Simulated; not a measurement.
Lattice vibrations of ZrS at Γ at 25 GPa

Theory: DFT PBEsol, scalar-relativistic, plane waves, PAW. Cutoff 420 eV, 14×14×14 k-points (Γ-centred), Fermi-Dirac smearing of 0.15 eV. No spin polarisation. Phonons by linear response, acoustic sum rule imposed.

The cell, relaxed at 25 GPa:
```xyz
2
Lattice="0.0000 2.4764 2.4764 2.4764 0.0000 2.4764 2.4764 2.4764 0.0000" Properties=species:S:1:pos:R:3 pbc="T T T"
Zr    0.0000    0.0000    0.0000
S     2.4764    2.4764    2.4764
```

In a metal, frequencies and elastic constants depend on the k mesh and the smearing, soft modes and shear constants most. Other phases may be more stable at this pressure. A semilocal functional can close a gap that the real compound has.

Optical modes at Γ; i marks an imaginary frequency:
| frequency (THz) | degeneracy |
| --- | --- |
| 10.66 | 3 |

All 3 optical modes at Γ are real: no displacement of atoms at fixed cell lowers the energy to second order. Strains and modes at other wave vectors aren't tested by this run.

Cost: 1 run of about 0.55 core-minutes, on Arm Neoverse V1 (shared hosts).